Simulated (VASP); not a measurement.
# CsBr: G0W0 on PBE, by tags set and frequency points

CsBr, Pm-3m (no. 221), 2 atoms in the cell. PBE, GW; PAW potentials Cs_sv_GW, Br_GW (PBE set).

| Tags set | Frequency points | Quasiparticle gap on the mesh (eV) | Gap of the starting point on the mesh (eV) | Quasiparticle gap at the zone centre (eV) | Starting gap at the zone centre (eV) | Correction of the gap between the band edges on the mesh (eV) | Time (s) |
|---|---|---|---|---|---|---|---|
| NOMEGA = 48, OMEGAMAX left out | 48 | 6.60 | 4.41 | 6.60 | 4.41 | 2.18 | 12 |
| NOMEGA = 48, OMEGAMAX = 30 | 48 | 6.62 | 4.41 | 6.62 | 4.41 | 2.21 | 12 |
| NOMEGA = 96, OMEGAMAX left out | 96 | 6.61 | 4.41 | 6.61 | 4.41 | 2.19 | 13 |
| NOMEGA = 96, OMEGAMAX = 30 | 96 | 6.59 | 4.41 | 6.59 | 4.41 | 2.18 | 13 |
| NOMEGA = 96, OMEGAMAX = 20 | 96 | 6.60 | 4.41 | 6.60 | 4.41 | 2.18 | 13 |
| NOMEGA = 96, OMEGAMAX = 60 | 96 | 6.62 | 4.41 | 6.62 | 4.41 | 2.20 | 14 |
| NOMEGA = 200, OMEGAMAX left out | 200 | 6.63 | 4.41 | 6.63 | 4.41 | 2.22 | 14 |
| NOMEGA = 200, OMEGAMAX = 30 | 200 | 6.60 | 4.41 | 6.60 | 4.41 | 2.18 | 15 |

Limits: the gaps are those between levels on the mesh, so a band edge that lies off it isn't seen; an odd mesh misses the points of the zone boundary, where band edges often lie.

## Input of the first row

INCAR.step1:
```
ALGO = Normal
EDIFF = 1E-8
ENCUT = 300
GGA = PE
ISMEAR = 0
KPAR = 4
LASPH = True
LCHARG = False
LREAL = False
LWAVE = True
NELM = 150
PREC = Accurate
SIGMA = 0.05
```

INCAR.step2, as INCAR.step1 but for:
```
- ALGO = Normal
- NELM = 150
+ ALGO = Exact
+ ISTART = 1
+ LOPTICS = True
+ NBANDS = 188
+ NELM = 1
```

INCAR.step3:
```
ALGO = EVGW0
ENCUT = 300
ENCUTGW = 100
GGA = PE
ISMEAR = 0
ISTART = 1
KPAR = 4
LASPH = True
LCHARG = False
LREAL = False
LWAVE = False
NBANDS = 188
NBANDSGW = 12
NELMGW = 1
NOMEGA = 48
PREC = Accurate
PRECFOCK = Fast
SIGMA = 0.05
```

KPOINTS:
```
k-points
0
Gamma
  3 3 3
```

POSCAR:
```
CsBr
1.0
    4.3256222200      0.0000000000      0.0000000000
    0.0000000000      4.3256222200      0.0000000000
    0.0000000000      0.0000000000      4.3256222200
Cs Br
1 1
Direct
    0.0000000000      0.0000000000      0.0000000000
    0.5000000000      0.5000000000      0.5000000000
```

Commands (each step's output is kept before the next begins):
```
cat potpaw_PBE.64/Cs_sv_GW/POTCAR potpaw_PBE.64/Br_GW/POTCAR > POTCAR
cp INCAR.step1 INCAR
mpirun -np 4 vasp_std > vasp.out
cp INCAR.step2 INCAR
mpirun -np 4 vasp_std > vasp.out
cp INCAR.step3 INCAR
mpirun -np 4 vasp_std > vasp.out
```

Changes of the last row against the first:
```
(step 3)
- NOMEGA = 48
+ NOMEGA = 200
+ OMEGAMAX = 30
```

VASP 6.6.1 took 12 s on 4 cores (Intel Xeon 6975P-C (Granite Rapids)), a shared host.
